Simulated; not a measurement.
ScTe: experiment and calculation

**Experimental background.**

A printed reference work (textbook) reports, for a bulk crystal of ScTe: lattice constant a 4.12 Å; lattice constant c 6.748 Å.

The calculation below tries to reproduce these values; the comparison stands at the end.

Level of theory: DFT PBE, scalar-relativistic, plane waves, PAW.

Cutoff 420 eV; k points 12×12×8 on the computed 4-atom cell (Γ-centred); Gaussian smearing, width 0.10 eV; no spin polarisation.

Relaxed structure:

Space group P6_3/mmc (No. 194). a = 4.123 Å, b = 4.123 Å, c = 6.987 Å, α = 90.00°, β = 90.00°, γ = 120.00°
```csv
atom,site,symmetry,x,y,z
Sc,2a,-3m.,0.0000,0.0000,0.0000
Te,2c,-6m2,0.3333,0.6667,0.2500
```

| Item | Value |
| --- | --- |
| Space group | P6_3/mmc (No. 194) |
| Volume per atom | 25.71 Å³ |
| Formation energy from the elements' standard states (uncorrected) | -1.174 eV/atom |
| Kohn–Sham band gap | none (metal) |
| Density of states at the Fermi level | 3.2 states/eV per cell |
| Orbital (Löwdin) character within 0.5 eV of the Fermi level | Sc 3d 87 %, unprojected 7 % |
| Bader charge by site (e) | Sc (2 in the cell) 1.39, Te (2 in the cell) -1.39 |

Spin-orbit coupling is left out, which matters for the bands of heavy elements.

A measured lattice constant a of ScTe is 4.12 Å (a printed reference work (textbook)); the calculated 4.123 Å exceeds it by 0.1 %. Against the measured lattice constant c of ScTe, 6.748 Å (a printed reference work (textbook)), the calculated 6.987 Å is off by +3.5 %. The calculation is for 0 K without zero-point motion.

It was relaxed from a cell as deposited in COD. Löwdin shares on free-atom orbitals overweight diffuse shells.

Wall time of the runs with 4 atoms in the input, where recorded: PBE single point, 40 s; PBE cell relaxation, 42 s. They ran on one thread of AMD EPYC 9R45 (Zen 5). Launch command: `dft run input.yaml --threads 1 --pin off --max-ram 2560MiB --backend cpu --events-out ev --progress --plain --runs-dir out`. Each time covers all that its run computed. The hosts were shared, so the times are rough. The program was a development build.
